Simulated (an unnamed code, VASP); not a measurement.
## Two plane-wave programs on MgSb

Contents of INCAR:

```
SYSTEM = MgSb
PREC = Accurate
ENCUT = 500
EDIFF = 1E-6
ISMEAR = 0
SIGMA = 0.02
LREAL = .FALSE.
LASPH = .TRUE.
NELM = 80
ALGO = Normal
ISIF = 2
LWAVE = .FALSE.
LCHARG = .TRUE.
LELF = .TRUE.
LVHAR = .TRUE.
```

File KPOINTS:

```
Automatic mesh
0
G
  8 8 8
  0 0 0
```

Contents of POSCAR:

```
MgSb
4.2085
    0.000000000000      0.707110847095      0.707110847095
    0.707110847095      0.000000000000      0.707110847095
    0.707110847095      0.707110847095      0.000000000000
Sb Mg
1 1
Direct
    0.5000000000      0.5000000000      0.5000000000
    0.0000000000      0.0000000000      0.0000000000
```

input.yaml

```yaml
crystal:
  lattice:
    - [0.0, 2.975876, 2.975876]
    - [2.975876, 0.0, 2.975876]
    - [2.975876, 2.975876, 0.0]
  atoms:
    - { symbol: Sb, position: [0.5, 0.5, 0.5] }
    - { symbol: Mg, position: [0.0, 0.0, 0.0] }
hamiltonian:
  xc: lda
  pseudopotentials: { kind: paw }
kpoints:
  mp_grid: { grid: [8, 8, 8] }
scf:
  occupations: { method: gaussian, width: 0.02 }
output:
  forces: true
  stress: true
  eigenvalues: true
```

The cell comes from a database or a generator and needn't be the stable form of this composition.

Alike in both runs: task single point; functional LDA; k mesh 8 × 8 × 8; occupations gaussian, width 0.02 eV; no spin polarisation.

```csv
,VASP,unnamed code
version,VASP 6.6.1,unnamed code
potentials or method,"VASP PAW LDA potentials, release 64 (Sb, Mg)",unnamed-code PAW
plane-wave cutoff (eV),500,420
valence electrons in the cell,7,25
```

VASP gave:

| Quantity | Value |
| --- | --- |
| gap on the k mesh at the Fermi level (eV) | none |
| pressure (GPa) | -3.2 |

What did the unnamed code give for the same quantities?

gap on the k mesh at the Fermi level (eV): none; pressure (GPa): -3.1.

A gap of «none» marks a metal or a gap that the smearing closes. The two sets of potentials don't hold the same shells in valence.

Caveats: the PAW data sets come from PBE, with cores solved anew for the run's functional, which leaves a small shift of forces and pressure (unnamed code). The runs have no spin-orbit coupling, so splittings on Sb are missing.

Time and hardware:

- unnamed code: 0.68 s of wall time on 2 threads of an Arm Neoverse V2, started by `dft run input.yaml --threads 2 --pin off --max-ram 5632MiB --backend cpu --events-out ev --progress --plain --runs-dir out`.

Each run was timed once on a shared host, so it is rough. A time includes anything else that the run computed. The unnamed code was a development build.
